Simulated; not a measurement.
The cell is COD entry 1510632, as deposited and not checked against the literature; nothing was relaxed.

ZrCo₃B₂: DFT, PBE, all-electron PAW with datasets made for the crystal, scalar-relativistic.

```yaml
crystal:
  lattice:
    - [4.8629993338, 0.0, 0.0]
    - [-2.4314996669, 4.2114809616, 0.0]
    - [0.0, 0.0, 3.043]
  atoms:
    - { symbol: Zr, position: [0.0, 0.0, 0.0] }
    - { symbol: Co, position: [0.5, 0.0, 0.5], spin: 2.0 }
    - { symbol: Co, position: [0.5, 0.5, 0.5], spin: 2.0 }
    - { symbol: Co, position: [0.0, 0.5, 0.5], spin: 2.0 }
    - { symbol: B, position: [0.3333333333, 0.6666666667, 0.0] }
    - { symbol: B, position: [0.6666666667, 0.3333333333, 0.0] }
magnetization:
  spin_polarized: true
kpoints:
  mp_grid: { grid: [7, 7, 10] }
  band_path:
    path:
      - [0.0, 0.0, 0.0]
      - [0.5, 0.0, 0.0]
      - [0.3333333333, 0.3333333333, 0.0]
      - [0.0, 0.0, 0.0]
      - [0.0, 0.0, 0.5]
      - [0.5, 0.0, 0.5]
      - [0.3333333333, 0.3333333333, 0.5]
      - [0.0, 0.0, 0.5]
      - [0.5, 0.0, 0.5]
    npoints: 8
scf:
  occupations: { method: fermi_dirac, width: 0.05 }
hamiltonian:
  xc: pbe
  pseudopotentials: { kind: all_electron, datasets: crystal }
output:
  forces: true
  stress: true
  eigenvalues: true
  efg: { contact_densities: true }
```

Output:

```
hamiltonian.pseudopotentials.datasets: crystal makes datasets for this crystal and solves the spheres of its atoms anew in each pass: cutoff 340.0 eV, the density's 1360.0 eV; for an error of 0.50 meV an atom under PBE, 3.0 meV for the cell; an energy difference from a run of another recipe may be off by several times the error for the cell, under r2SCAN by more, where some 0.1 meV an atom stays at smaller errors; B in spheres of 0.852 Å, 3 of its electrons in bands; Co in spheres of 1.212 Å, 17 of its electrons in bands; Zr in spheres of 1.376 Å, 12 of its electrons in bands
band count auto-derived: 49 (N_el = 69.0; filled up to band 35; 45 by the electrons, moments and atoms)
Zr: output.efg is read without spin–orbit coupling, which moves field gradients at and beside such atoms by some per cent and up to a factor of two; PAW files take it under magnetization.noncollinear and magnetization.spin_orbit
Engine: dft
Pseudopotentials: kind: all_electron
Pseudopotential: Zr, paw, valence charge 12, recommended cutoff 340 eV (normal), Koelling and Harmon's equation, gaussian nucleus
Pseudopotential: Co, paw, valence charge 17, recommended cutoff 340 eV (normal), Koelling and Harmon's equation, gaussian nucleus
Pseudopotential: B, paw, valence charge 3, recommended cutoff 340 eV (normal), Koelling and Harmon's equation, gaussian nucleus
Functional definition: PBE
  parameter kappa = 0.804
  parameter beta = 0.06672455060314922
  exchange = pbe_x(kappa = kappa, mu = beta*pi^2/3)
  correlation = pbe_c(beta = beta)
a search for the magnetic state begins, with frozen cores and fixed partial waves. It gives no result and prints no iterations
the search for the magnetic state of this step took 14 SCF iterations with frozen cores. It stayed in its first state, in which the spheres begin
Crystal: 6 atoms, lattice volume = 62.322 Å³
Basis set: ecut = 340 eV, 915 PW (Γ), exchange–correlation on 60×60×40 points (8 copies of the dense FFT grid, shifted against one another)
Bands: 49, of which v1, the nominal top of the filled ones, is band 35 counted from 1 (34 counted from 0)
Symmetry: 24 space group operations
Space group: P6/mmm (ITA 191), of the structure as read, at distance tolerance 4.0e-5 Å
Magnetic group: BNS 191.233 (UNI 1463), of the structure as read, at distance tolerance 4.0e-5 Å
k-points: 48 of 490
Non-local potential: Zr, projectors of the file, l = 0: 2, l = 1: 2, l = 2: 2
Non-local potential: Co, projectors of the file, l = 0: 2, l = 1: 2, l = 2: 2
Non-local potential: B, projectors of the file, l = 0: 1, l = 1: 1
PAW form: soft (Blöchl's): semilocal exchange-correlation on the pseudo side does not see the compensation charge
PAW one-centre angular grid: Zr, 590 points (default); XC on its mesh's 1891 points in the sphere
PAW one-centre angular grid: Co, 590 points (default); XC on its mesh's 1889 points in the sphere
PAW one-centre angular grid: B, 110 points (default); XC on its mesh's 1923 points in the sphere
Initial density: read from a saved state, or passed on in memory by an earlier SCF of this step, an earlier step, the calling program or the single point that the run made first
Starting moments: Σ|m| = 6 μB on 3 of 6 sites; this step starts from the density that it was given
Initial wavefunctions: pseudopotential atomic-orbital guess
Functional: x = pbe(κ = 0.804, μ = 0.2195149727645171), c = pbe(β = 0.06672455060314922)
iter 1 solved again at ethr=5.65e-5 eV; its pass at ethr=1.00e-1 eV (dr2=3.90e-2 eV) is discarded
SCF iter   1: F=—  HF=-213035.771861 eV  |F-HF|=—  |Δ(HF+E_count)|=         —  Δρ=7.94e-3 (↑7.94e-3 ↓7.94e-3)  dr2=4.47e-2  dr2_m=8.66e-13  M=0.000 μB ∫|m|=0.000 μB  β_m=0.30  ethr=5.65e-5  ⟨swp⟩=4.5  Hψ=27860  notcnv=0
preconditioner: auto → Kerker (q_TF=auto, 2.775 Å⁻¹)  [metal: Δε(μ)=0.027 eV  Ē_g=11.840 eV  σ=0.050 eV  W_gap=0.13  n_scr=26 (ndim 8)  ℏωp=30.8 eV  f_vac=0.000  D(μ)=3.75/eV (n_scr^D=32)]
spin=Collinear: Kerker preconditioning applied to the charge; magnetization (m = ρ↑ − ρ↓) channel mixes plain (no charge-response kernel on spin).
SCF iter   2: F=—  HF=-213035.743536 eV  |F-HF|=—  |Δ(HF+E_count)|=   2.83e-2  Δρ=1.95e-2 (↑1.95e-2 ↓1.95e-2)  dr2=8.14e-1  dr2_m=2.08e-13  M=0.000 μB ∫|m|=0.000 μB  β_m=0.33  ethr=5.65e-5  ⟨swp⟩=3.3  Hψ=12444  notcnv=0
SCF iter   3: F=—  HF=-213035.702702 eV  |F-HF|=—  |Δ(HF+E_count)|=   4.08e-2  Δρ=4.76e-3 (↑4.76e-3 ↓4.76e-3)  dr2=1.88e-2  dr2_m=5.68e-13  M=0.000 μB ∫|m|=0.000 μB  β_m=0.39  ethr=5.65e-5  ⟨swp⟩=3.0  Hψ=11298  notcnv=0
SCF iter   4: F=—  HF=-213035.672183 eV  |F-HF|=—  |Δ(HF+E_count)|=   3.05e-2  Δρ=1.92e-3 (↑1.92e-3 ↓1.92e-3)  dr2=1.39e-2  dr2_m=3.44e-13  M=0.000 μB ∫|m|=0.000 μB  β_m=0.66  ethr=2.72e-5  ⟨swp⟩=2.1  Hψ=8166  notcnv=0  defer=2
SCF iter   5: F=—  HF=-213035.670736 eV  |F-HF|=—  |Δ(HF+E_count)|=   1.45e-3  Δρ=1.65e-3 (↑1.65e-3 ↓1.65e-3)  dr2=1.02e-2  dr2_m=1.61e-13  M=0.000 μB ∫|m|=0.000 μB  β_m=0.76  ethr=2.01e-5  ⟨swp⟩=2.5  Hψ=8264  notcnv=0  defer=2
iter 6 solved again at ethr=1.74e-7 eV; its pass at ethr=1.48e-5 eV (dr2=1.20e-4 eV) is discarded
SCF iter   6: F=—  HF=-213035.674914 eV  |F-HF|=—  |Δ(HF+E_count)|=   4.18e-3  Δρ=2.30e-4 (↑2.30e-4 ↓2.30e-4)  dr2=1.15e-4  dr2_m=6.13e-14  M=0.000 μB ∫|m|=0.000 μB  β_m=0.76  ethr=1.74e-7  ⟨swp⟩=2.8  Hψ=18304  notcnv=0  defer=4
SCF iter   7: F=—  HF=-213035.674916 eV  |F-HF|=—  |Δ(HF+E_count)|=   2.36e-6  Δρ=4.63e-5 (↑4.63e-5 ↓4.63e-5)  dr2=1.63e-6  dr2_m=3.66e-14  M=0.000 μB ∫|m|=0.000 μB  β_m=0.86  ethr=1.67e-7  ⟨swp⟩=2.9  Hψ=8242  notcnv=0  defer=2
SCF iter   8: F=—  HF=-213035.674918 eV  |F-HF|=—  |Δ(HF+E_count)|=   1.75e-6  Δρ=1.25e-5 (↑1.25e-5 ↓1.25e-5)  dr2=1.78e-7  dr2_m=1.85e-14  M=0.000 μB ∫|m|=0.000 μB  β_m=0.80  ethr=2.36e-9  ⟨swp⟩=3.1  Hψ=9834  notcnv=0  defer=2
SCF iter   9: F=-213035.674918 eV  HF=-213035.674918 eV  |F-HF|=2.98e-8  |Δ(HF+E_count)|=   2.01e-9  Δρ=3.46e-6 (↑3.46e-6 ↓3.46e-6)  dr2=4.18e-8  dr2_m=1.17e-14  M=0.000 μB ∫|m|=0.000 μB  ethr=2.58e-10  ⟨swp⟩=2.6  Hψ=8186  notcnv=0  defer=2
WARN: the starting moments were not kept: the SCF closed with an absolute magnetisation of 7.0e-7 μB, where they sum to 6 μB in size (3 sites). That is at most 0.1 of that sum. Measured as dr2_m measures the in/out step, that magnetisation stands 1.1e-13 eV from none, at or under the dr2_threshold of 1.0e-7 eV: it is no larger than a step whose dr2_m would equal this threshold. The system may hold no moment; this SCF shows only that its start led to no more than that. This SCF took its magnetisation from a saved state (the deck's checkpoint.read, a session's seed or a resume), or from the single point or search that the run made first, and not from the starting moments. Where the run's atoms have moved since that state, how it is taken is a key of its own (checkpoint.density_extrapolation: follow_atoms, where typed, takes the whole of its magnetisation to them with its atoms, but for some exceptions; the density_extrapolation keyword of a session's seed is the same key). To be rid of a resumed run's state, run its deck in a fresh run directory. To be rid of the state of a single point that the run made first, give starting moments in the input or, where a deck that gives them still makes one, type scf.lower_state_search: off. To try another start, run it without that state. A second SCF, from the converged charge density, with the starting moments and any scf.initial_density.shell_occupations laid on it anew, would have followed, and was not run: the deck does not ask for one (magnetization.retry_lost_moments is false, the default). To let it run, set magnetization.retry_lost_moments: true and run the deck again, where that key's refused combinations let it; where memory then withholds it, that run's warning says so.
SCF 1 converged in 9 iterations: F = -213035.674908 eV  dr2 = 4.18e-8
  Residual-converged pass: ⟨swp⟩=3.0  Hψ=9018  notcnv=0  max |occ|·‖R‖ = 6.5e-6 eV (tolerance 6.7e-6 eV)  dr2=4.11e-8  dr2_m=1.17e-14  dr2_onsite=3.33e-8  max |Δocc| = 6.3e-10
  greatest PAW one-centre occupation: 1.012 electrons in one spin orbital (limit 2), on the Co atom at site 2 (counted from 0), in its partial waves of l = 1
NSCF: frozen V_eff on 65 k-points
SCF converged after 9 iterations
Magnetization: 0.0000 μB (34.5000 up, 34.5000 down)
Absolute magnetization: 0.0000 μB (∫|ρ↑−ρ↓|)
Spin contamination: -0.3964 ħ² per cell (⟨S²⟩ above its minimum at these occupations)
Per-site moments (μB) at R_I (Å): [(1.7783502785561646e-7, 1.15815726444792), (1.2820594733892977e-7, 0.8539539552282281), (1.2820594744658165e-7, 0.8539539552282285), (1.28205947721494e-7, 0.8539539552282281), (-7.64387304738217e-9, 0.8539539552282281), (-7.643872951730467e-9, 0.8539539552282281)]
Free energy (F): -213035.674908 eV
Harris-Foulkes:  -213035.674908 eV  (|F-HF|=2.98e-8)
Internal energy: -213035.643713 eV  (E = F + TS)
E sigma→0 (E₀):  -213035.659310 eV
Entropy (-TS):   -0.031195 eV (-5.199 meV/atom)
Past the cutoff: the bands carry plane waves up to 1.75 times it, of which those up to 1.5 times it add -0.000480 eV an atom, each by itself; the spheres take 0.000228 eV an atom off the energy for waves past 1.75 times it
By the cutoff:   a pressure is off by up to 0.008 GPa (1.2 times the spheres' own share and the shells' term, over an atom's volume, and 0.004 GPa: a bound that held against runs at twice the plane waves)
Past the cutoffs: a stress includes -0.0004 GPa for waves and charges beyond them, in addition to the slope of what the spheres take
In the spheres:  the bands' charges fall short by 1.5e-6 e at most (sound up to 1e-3)
Fermi energy:    18.437467 eV
--- Per-component energies (eV) ---
  The terms above E_closure are by the made datasets' own strengths, without shells solved beside the bands.
--- Forces (eV/Å), atoms counted from 1 ---
  atom   1  Zr     0.00000000    -0.00000000     0.00000000
  atom   2  Co    -0.00000000     0.00000000     0.00000000
  atom   3  Co    -0.00000000    -0.00000000     0.00000000
  atom   4  Co    -0.00000000    -0.00000000     0.00000000
  atom   5  B      0.00000000     0.00000000     0.00000000
  atom   6  B      0.00000000    -0.00000000    -0.00000000
  max |Σ_I F_I| component: 9.36e-29 eV/Å
--- Stress (GPa, compression-positive) ---
       -0.930134       0.000000      -0.000000
        0.000000      -0.930134      -0.000000
       -0.000000      -0.000000      -1.180031
  P = ⅓ Tr σ = -1.0134 GPa (-10.134 kbar)
--- PAW observables at the nuclei: V_zz in 10²¹ V/m², potentials from the cell's mean, atoms counted from 1 ---
  atom   1  Zr V_zz =    +3.558559   η = 0.0000   by run symmetry: allowed
            electrostatic potential = -5930.743659 V   contact ρ = 490593.244821 e/Å³   contact ρ_s (e/Å³): all electrons +0.000000, valence +0.000000
  atom   2  Co V_zz =    +1.542153   η = 0.5290   by run symmetry: allowed
            electrostatic potential = -3392.218035 V   contact ρ = 114761.043666 e/Å³   contact ρ_s (e/Å³): all electrons -0.000000, valence +0.000000
  atom   3  Co V_zz =    +1.542153   η = 0.5290   by run symmetry: allowed
            electrostatic potential = -3392.218036 V   contact ρ = 114761.043621 e/Å³   contact ρ_s (e/Å³): all electrons -0.000000, valence +0.000000
  atom   4  Co V_zz =    +1.542153   η = 0.5290   by run symmetry: allowed
            electrostatic potential = -3392.218036 V   contact ρ = 114761.043621 e/Å³   contact ρ_s (e/Å³): all electrons -0.000000, valence +0.000000
  atom   5  B  V_zz =    -0.700220   η = 0.0000   by run symmetry: allowed
            electrostatic potential = -334.035732 V   contact ρ = 487.335145 e/Å³   contact ρ_s (e/Å³): all electrons -0.000000, valence -0.000000
  atom   6  B  V_zz =    -0.700220   η = 0.0000   by run symmetry: allowed
            electrostatic potential = -334.035732 V   contact ρ = 487.335145 e/Å³   contact ρ_s (e/Å³): all electrons -0.000000, valence -0.000000
--- Band table (eV; the first three rows and the last of 96) ---
  k-point 0 ↑: bands = ["-76.5755", "-76.5372", "-76.5372", "-40.2013", "-39.9600", "-39.9600", "-39.8468", "-39.8101", "-39.8101", "-39.7025", "-39.7025", "-39.6183", "-30.4746", "-8.5252", "-8.5252", "-8.1207", "7.1611", "12.3704", "12.3704", "12.5396", "13.7703", "13.9544", "14.4691", "15.6602", "15.6602", "16.2283", "16.2283", "17.4729", "17.4729", "17.5217", "17.5217", "17.6990", "17.6990", "17.8923", "18.8206", "18.9082", "19.2147", "19.8380", "19.8380", "22.4747", "22.4747", "24.2029", "24.2029", "25.7597"]
  k-point 1 ↑: bands = ["-76.5754", "-76.5371", "-76.5371", "-40.2011", "-39.9598", "-39.9598", "-39.8489", "-39.8120", "-39.8120", "-39.7024", "-39.7024", "-39.6181", "-30.4664", "-8.5166", "-8.5166", "-8.2027", "7.3172", "12.2978", "12.5285", "12.5285", "14.0737", "14.0986", "14.3510", "15.6887", "15.6887", "15.9582", "15.9582", "17.4060", "17.4060", "17.4947", "17.4947", "17.8571", "17.9148", "17.9148", "18.6558", "18.9090", "19.3724", "19.7471", "19.7471", "22.2237", "22.2237", "24.1509", "24.1509", "25.7366"]
  k-point 2 ↑: bands = ["-76.5751", "-76.5368", "-76.5368", "-40.2007", "-39.9593", "-39.9593", "-39.8545", "-39.8170", "-39.8170", "-39.7019", "-39.7019", "-39.6178", "-30.4449", "-8.4940", "-8.4940", "-8.4127", "7.7743", "11.8890", "12.9881", "12.9881", "13.8175", "14.5754", "14.6560", "15.4596", "15.4596", "15.7575", "15.7575", "17.2623", "17.2623", "17.5538", "17.5538", "17.7668", "17.9561", "17.9561", "18.1481", "18.9111", "19.4575", "19.4575", "20.1030", "22.1767", "22.1767", "24.0067", "24.0067", "24.6579"]
  k-point 47 ↓: bands = ["-76.5587", "-76.5517", "-76.5361", "-40.0948", "-40.0469", "-39.9352", "-39.8530", "-39.8459", "-39.8303", "-39.7245", "-39.6769", "-39.6579", "-30.3884", "-8.9228", "-8.4377", "-8.4363", "10.9192", "10.9410", "12.2684", "13.0565", "13.4734", "14.9603", "14.9783", "15.0573", "15.1983", "15.9474", "16.0120", "16.8108", "17.1449", "17.2783", "17.3150", "17.5231", "17.5713", "17.6970", "17.9638", "18.3399", "19.3182", "20.6172", "21.1548", "21.3473", "21.7499", "23.5944", "23.8409", "24.6814"]
```

Timing: the run behind this (6 atoms in its input) needed 50 s on 2 threads (processor not recorded). The program was a development build.
